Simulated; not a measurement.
YS under changes of volume

One of the cells (38.892 Å³/atom); the others are scaled copies at fixed shape and fractional positions:

```
Y S
1.0
    -1.90875    1.90875   10.67486
     1.90875   -1.90875   10.67486
     1.90875    1.90875  -10.67486
Y S
2 2
Direct
  0.69635 0.69635 0.00000
  0.30365 0.30365 0.00000
  0.82704 0.82704 0.00000
  0.17296 0.17296 0.00000
```

The cell comes from a database or a generator and needn't be the stable form of this composition.

| Quantity | Value |
| --- | --- |
| Program | unnamed code |
| Functional | PBE |
| Potentials or basis | built-in PAW |
| Cutoff | 420 eV (not typed: the program's choice for these potentials) |
| k mesh | 10 × 10 × 10 |
| Occupations | fermi-dirac, width 0.05 eV |
| Spin | no spin polarisation |

```csv
volume (Å³/atom),energy over the lowest point (meV/atom),pressure (GPa),largest force (eV/Å)
36.559,?,?,?
37.336,6.71,1.8,0.195
38.114,0.81,0.7,0.090
38.892,0.00,-0.3,0.044
39.670,3.76,-1.2,0.149
40.448,11.63,-2.0,0.246
41.226,23.19,-2.7,0.336
```

Task: What does the run at 36.559 Å³/atom give?

Result: Energy over the lowest point 18.27 meV/atom; pressure 3.0 GPa; largest force 0.330 eV/Å.

Worked out: A Birch-Murnaghan fit of order 3 (a polynomial in V^(-2/3)) to the other rows has its minimum at 38.63 Å³/atom with B0 = V·E''(V) = 48 GPa and B' = 4.3 at fixed shape and positions, which overstates the stiffness. It gives 18.26 meV/atom at 36.559 Å³/atom, against the run's 18.27, and -dE/dV = 3.0 GPa, against 3.0.

Energies are extrapolated to zero smearing.

Cost: 7 timed runs behind this (PBE single point; inputs of 4 atoms) needed 19 to 30 s of wall time each (median 21 s), on 2 threads of Intel Xeon at 2.5 GHz (Skylake/Cascade Lake). Launch command: `dft run input.yaml --threads 2 --pin off --max-ram 5120MiB --backend cpu --events-out ev --progress --plain --runs-dir out`. The hosts were shared, so the times are rough. The program was a development build.
